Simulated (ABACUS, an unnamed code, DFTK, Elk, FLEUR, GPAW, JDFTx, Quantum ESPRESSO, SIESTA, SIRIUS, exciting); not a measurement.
# YSb: programs and potentials compared

```
Sb Y
1.0
     0.00000    3.09500    3.09500
     3.09500    0.00000    3.09500
     3.09500    3.09500    0.00000
Sb Y
1 1
Direct
  0.00000 0.00000 0.00000
  0.50000 0.50000 0.50000
```

Alike in all runs: task equation of state; functional PBEsol; k mesh 8 × 8 × 8; occupations fermi-dirac, width 0.05 eV; no spin polarisation; no spin-orbit coupling.

| program and potentials | plane-wave cutoff (eV) | notes | equilibrium volume (Å³/atom) | bulk modulus (GPa) |
| --- | --- | --- | --- | --- |
| ABACUS, PseudoDojo NC SR 0.4.1 PBEsol standard, plane waves | 1102 | - | 28.63 | 65.5 |
| SIRIUS, all-electron FP-LAPW, apw+lo standard | - | - | 28.62 | 66.6 |
| Quantum ESPRESSO, GBRV 1.5 PBEsol | 612 | - | 28.62 | 65.8 |
| SIRIUS, PseudoDojo 0.4.1 PBEsol standard (scalar relativistic) | 1102 | - | 28.63 | 65.6 |
| unnamed code, all-electron LAPW, scalar-relativistic | - | - | 28.63 | 65.6 |
| exciting, all-electron LAPW+lo, shipped species files, valence relativity iora* | - | - | 28.64 | 66.6 |
| GPAW, PAW data sets generated for this functional | 600 | - | 28.54 | 65.9 |
| FLEUR, all-electron, FLAPW | - | - | 28.63 | 65.7 |
| DFTK, PseudoDojo SR PBEsol 0.4.1 standard (PBEsol) | 1088 | - | 28.63 | 65.6 |
| JDFTx, PseudoDojo-SR-PBEsol-0.4.1-standard with smoothed tails | 1088 | - | 28.63 | 65.6 |
| Elk, all-electron APW+lo, large basis | - | - | 28.64 | 65.7 |
| SIESTA, files PseudoDojo sr-pbesol-0.4.1-standard, DZP (energy shift 0.003 Ry; two zetas on semicore shells) | - | atomic basis | 28.66 | 66.8 |

The equilibrium volume spans 28.54 (GPAW, PAW data sets generated for this functional) to 28.66 Å³/atom (SIESTA, files PseudoDojo sr-pbesol-0.4.1-standard, DZP (energy shift 0.003 Ry; two zetas on semicore shells)), with all-electron results at 28.62 to 28.64. The bulk modulus spans 65.5 (ABACUS, PseudoDojo NC SR 0.4.1 PBEsol standard, plane waves) to 66.8 GPa (SIESTA, files PseudoDojo sr-pbesol-0.4.1-standard, DZP (energy shift 0.003 Ry; two zetas on semicore shells)), with all-electron results at 65.6 to 66.6. Rows in atomic bases carry the error of their basis and grid, which can be large.

Differences between rows come from potentials, basis sets and numerical settings, since the functional is the same but for its coding. Runs on potential files found faulty are left out.

Timing (inputs of 2 atoms): PBEsol equation of state in the unnamed code, 72 s on one thread. Time covers all that its run computed. The hosts were shared, so times are rough. The unnamed code was a development build. The version of Quantum ESPRESSO was 7.5.
